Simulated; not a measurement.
# BePd under strain

Theory: DFT PBEsol, scalar-relativistic, plane waves, PAW. Settings: 420 eV cutoff, 18×18×18 k-mesh, Gaussian smearing of 0.10 eV, no spin polarisation.

Reference structure (relaxed):

```
Be Pd
1.0
     2.79764    0.00000    0.00000
     0.00000    2.79764    0.00000
     0.00000    0.00000    2.79764
Be Pd
1 1
Cartesian
  0.0000 0.0000 0.0000
  1.3988 1.3988 1.3988
```

Deformation: all cell vectors scaled alike, the atoms relaxed, all within the symmetry that the strain leaves. Energies are extrapolated to zero smearing. Stress is positive in compression, on the Cartesian axes of the cell above.

```tsv
strain (%)	ΔE (meV/atom)	a (Å)	b (Å)	c (Å)	σxx (GPa)	σyy (GPa)	σzz (GPa)
-3.0	58.9	2.714	2.714	2.714	21.51	21.51	21.51
-2.0	25.2	2.742	2.742	2.742	13.30	13.30	13.30
-1.0	6.1	2.770	2.770	2.770	6.17	6.17	6.17
+0.0	0.0	2.798	2.798	2.798	0.00	0.00	0.00
+1.0	5.7	2.826	2.826	2.826	-5.32	-5.32	-5.32
+2.0	21.9	2.854	2.854	2.854	-9.89	-9.89	-9.89
+3.0	47.6	2.882	2.882	2.882	-13.80	-13.80	-13.80
```

Timing: 7 of the runs behind this (PBEsol single point; inputs of 2 atoms) needed 1.5 to 4 s of wall time each (median 1.5 s), on one thread of AMD EPYC 9R45 (Zen 5) or Arm Neoverse V1. The hosts were shared, so the times are rough. The program was a development build.
